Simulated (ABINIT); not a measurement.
Crystal: TaC.

```xyz
2
Lattice="0.0000 2.2230 2.2230 2.2230 0.0000 2.2230 2.2230 2.2230 0.0000" Properties=species:S:1:pos:R:3 pbc="T T T"
Ta    0.0000    0.0000    0.0000
C     2.2230    2.2230    2.2230
```

Base run:

| Quantity | Value |
| --- | --- |
| Program | ABINIT 10.8.3 (patched build) |
| Functional | PW91 |
| Potentials or basis | JTH PAW PBE v2.0 |
| Cutoff | 626 eV |
| k mesh | 10 × 10 × 10 |
| Occupations | fermi-dirac, width 0.05 eV |
| Spin | no spin polarisation |

Its results: band gap on the k mesh none (metal or under the smearing width); pressure 6.5 GPa.

Q: After a change of settings the same cell gave: band gap on the k mesh none (metal or under the smearing width); pressure 9.5 GPa. Which change was it?
A. functional from PW91 to WC
B. functional from PW91 to RPBE
C. functional from PW91 to revPBE
D. functional from PW91 to AM05

A: C.

revPBE binds less tightly than PW91, so the same cell stands under more pressure.

Caveats: the PAW data sets were made with another functional, which shifts forces and pressure a little.

Runs at the PBE level aren't shown here.

Timing: 8 timed runs behind this (inputs of 2 atoms) needed 22 to 29 s of wall time each (median 24 s), on one thread of Arm Neoverse V1. For example: revPBE single point, 22 s; RPBE single point, 24 s; WC single point, 24 s; AM05 single point, 24 s; PW91 single point, 29 s. Each time covers all that its run computed. The hosts were shared with other jobs.
